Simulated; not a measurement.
# SrZn₂Sb₂: settings compared

Input:

```yaml
crystal:
  lattice:
    - [2.279966, 3.949013, 0.0]
    - [-2.279966, 3.949013, 0.0]
    - [0.0, 0.0, 7.818764]
  atoms:
    - { symbol: Zn, position: [0.3333, 0.3334, 0.6311] }
    - { symbol: Zn, position: [0.6667, 0.6666, 0.3689] }
    - { symbol: Sr, position: [0.0, 0.0, 0.0] }
    - { symbol: Sb, position: [0.3333, 0.3334, 0.2688] }
    - { symbol: Sb, position: [0.6667, 0.6666, 0.7312] }
  symmetry: { tolerance: 0.0003 }
kpoints:
  mp_grid: { grid: [5, 5, 3], shift: [0, 0, 0] }
magnetization:
  spin_polarized: false
scf:
  occupations: { method: fermi_dirac }
hamiltonian:
  pseudopotentials: { kind: paw }
  xc: pbe
basis:
  ecutwfc: 420
output:
  forces: true
  stress: true
  eigenvalues: true
relax:
  max_steps: 40
  cell: {}
```

Run with:

```bash
dft run input.yaml --threads 1 --pin off --max-ram 2560MiB --backend cpu --events-out ev --progress --plain --runs-dir out
```

Origin of the cell: a database entry, scaled a little.

The smearing width isn't typed, so it takes its default of 0.1 eV.

Output of this run (shortened):

```
Warning: the atoms were moved onto the symmetric positions of the space group found under crystal.symmetry.tolerance 3.0e-4 (fractional; no operation is sought that the atoms, as they stand i […]
Pseudopotentials: kind: paw
Pseudopotential: Zn, paw, valence charge 12, recommended cutoff 420 eV (normal), Zn.paw
Pseudopotential: Sr, paw, valence charge 10, recommended cutoff 420 eV (normal), Sr.paw
Pseudopotential: Sb, paw, valence charge 15, recommended cutoff 420 eV (normal), Sb.paw
Functional definition: PBE
  exchange = pbe_x(kappa = kappa, mu = beta*pi^2/3)
  correlation = pbe_c(beta = beta)
Crystal: 5 atoms, lattice volume = 140.794 Å³
Basis set: ecut = 420 eV, 2769 PW (Γ), exchange–correlation on 64×64×108 points (8 copies of the dense FFT grid, shifted against one another)
Bands: 39, of which v1, the nominal top of the filled ones, is band 32 counted from 1 (31 counted from 0)
Symmetry: 12 space group operations
[… 8 lines left out …]
Initial density: superposition of atomic densities (neutral atoms: chi_scale 0, normalization atom), corrected by the library's trained network
Functional: x = pbe(κ = 0.804, μ = 0.219515), c = pbe(β = 0.066725)
SCF iter   1: F=—  HF=-23153.651521 eV  Δρ=1.42e-3  dr2=7.04e-3
SCF iter   2: F=—  HF=-23153.652452 eV  Δρ=9.45e-4  dr2=2.18e-3
SCF iter   3: F=—  HF=-23153.652467 eV  Δρ=5.34e-4  dr2=7.91e-4
SCF iter   4: F=—  HF=-23153.652614 eV  Δρ=2.40e-4  dr2=1.12e-4
SCF iter   5: F=—  HF=-23153.652618 eV  Δρ=1.51e-4  dr2=5.37e-5
SCF iter   6: F=—  HF=-23153.652614 eV  Δρ=5.54e-5  dr2=9.09e-6
SCF iter   7: F=—  HF=-23153.652615 eV  Δρ=9.82e-6  dr2=2.00e-7
SCF iter   8: F=-23153.652616 eV  HF=-23153.652616 eV  Δρ=3.61e-6  dr2=4.14e-8
relax step   1: F+E_penalty+E_count = -23153.652616 eV  Δ(F+E_penalty+E_count) = +0.000e0 eV  max|allowed force component| = 1.215e-1 eV/Å  Δτ_max = 0.0000 Å  P = -0.376 GPa  Ω = 140.794 Å³ […]
relax step   2: F+E_penalty+E_count = -23153.660544 eV  Δ(F+E_penalty+E_count) = -7.929e-3 eV  max|allowed force component| = 1.107e-1 eV/Å  Δτ_max = 0.0291 Å  P = +0.042 GPa  Ω = 139.820 Å³ […]
relax step   3: F+E_penalty+E_count = -23153.662995 eV  Δ(F+E_penalty+E_count) = -2.451e-3 eV  max|allowed force component| = 8.741e-3 eV/Å  Δτ_max = 0.0167 Å  P = -0.014 GPa  Ω = 139.646 Å³ […]
relax step   4: F+E_penalty+E_count = -23153.662706 eV  Δ(F+E_penalty+E_count) = +2.894e-4 eV  max|allowed force component| = 8.808e-3 eV/Å  Δτ_max = 0.0000 Å  P = -0.014 GPa  Ω = 139.646 Å³  stress off target by 2.63e-2 GPa […]
SCF 4 converged in 8 iterations: F = -23153.662706 eV  dr2 = 5.20e-12
basis re-selected at this cell: Δ(F+E_penalty+E_count) = +2.894e-4 eV, ΔP = +0.000 GPa vs the last step (what re-selecting the basis moved, of the pressure what is left beyond the Pulay corre […]
SCF converged after 8 iterations
Free energy (F): -23153.662706 eV
Harris-Foulkes:  -23153.662706 eV  (|F-HF|=2.18e-11)
Internal energy: -23153.652042 eV  (E = F + TS)
E sigma→0 (E₀):  -23153.657374 eV
Entropy (-TS):   -0.010663 eV (-2.133 meV/atom)
Fermi energy:    8.254936 eV
--- Per-component energies (eV) ---
  E_band       = -427.203593
  E_kinetic    = 921.463822
  E_local      = -8122.775399  (includes V_loc(G=0)·N_el)
  E_nonlocal   = 2154.217449
  E_hartree    = 3452.535022
  E_xc         = -724.108580
  E_vxc        = -457.940889  (∫ρ·V_xc dr)
  E_paw        = -15502.967476  (= ΣΔE_a)
  E_vpaw       = -1827.237975  (= ΣTr[D̂ρ^β])
  E_aug_tail   = -0.000714  (compensation charges beyond the density's cutoff)
  E_ewald      = -5332.016167
  E_smearing   = -0.010663  (= −TS)
  Σ components = -23153.662706   (vs F -23153.662706, Δ=0.00e0)
--- Forces (eV/Å), atoms counted from 1 ---
  atom   1  Zn     0.000000    -0.000000     0.008808
  atom   2  Zn     0.000000     0.000000    -0.008808
  atom   3  Sr    -0.000000     0.000000     0.000000
  atom   4  Sb     0.000000    -0.000000     0.002303
  atom   5  Sb    -0.000000     0.000000    -0.002303
  max |Σ_I F_I| component: 9.25e-18 eV/Å
--- Stress (GPa, compression-positive) ---
       -0.026274       0.000000       0.000000
        0.000000      -0.026274       0.000000
       -0.000000       0.000000       0.009666
  P = ⅓ Tr σ = -0.0143 GPa (-0.143 kbar)
--- Relaxed structure (3 steps of the walk, 3 accepted, 1 SCFs on fresh bases) ---
  F+E_penalty+E_count = -23153.662706 eV   max|allowed force component| = 8.808e-3 eV/Å   (the final SCF, on the basis selected at the relaxed cell)
  cell:  # Å, volume = 139.6457 Å³
    - [2.289758, 3.965978, 0.0]
    - [-2.289758, 3.965978, 0.0]
    - [0.0, 0.0, 7.688785]
  atoms:
    - { symbol: Zn, position: [0.333333, 0.333333, 0.634949] }
    - { symbol: Zn, position: [0.666667, 0.666667, 0.365051] }
    - { symbol: Sr, position: [0.0, 0.0, 0.0] }
    - { symbol: Sb, position: [0.333333, 0.333333, 0.270389] }
    - { symbol: Sb, position: [0.666667, 0.666667, 0.729611] }
```

The same input was run again with these changes:

1. `basis.ecutwfc` 420 → "300 eV"; `basis.xc_grid` default → 4
2. `accuracy` default → high; `kpoints.mp_grid.shift` [0, 0, 0] → [0.5, 0.5, 0.5]
3. `hamiltonian.xc` pbe → revpbe; `scf.convergence.dr2_threshold` default → 1.0e-05; `basis.ecutwfc` 420 → "700 eV"
4. `scf.eigensolver.kind` default → davidson; `scf.occupations.method` fermi_dirac → cold; `scf.occupations.width` default → 0.005; `relax.f_tol` default → 0.1; `relax.max_displacement` default → 0.1

```
 run        end  SCF iterations  volume (Å³/atom)  max force component (eV/Å)  moment (μB)  ΔE(σ→0) (meV/atom)
base  converged              28             27.93                       0.009            –                   0
   1  converged              87             28.08                       0.001            –               82.57
   2  converged              31             27.85                       0.005            –              -10.67
   3  converged              21             28.76                       0.002            –                   –
   4  converged              28             27.94                       0.008            –               -0.50
```

Energies are compared only where functional, datasets, charge and starting cell are the same.

Not properties of the system: run 1 (too coarse or loose: `basis.ecutwfc` = "300 eV"), run 3 (too coarse or loose: `scf.convergence.dr2_threshold` = 1.0e-05).

Caveats of the base run: no spin-orbit coupling, though heavy elements are present; the k mesh is coarse if the cell is a metal; the relaxation held the start's symmetry, so the end may be a saddle point.

Run 1: the cutoff lies below the datasets' advice.
Run 2: the k mesh keeps only part of the crystal's symmetry.
Run 3: forces of this functional can be a tenth off on datasets made under PBE; the SCF threshold is loose for forces.

Time of the base run: 12 s on 1 thread of Intel(R) Xeon(R) 6975P-C (Granite Rapids), on a shared host, peak memory 0.54 GiB, from the program's own first density.
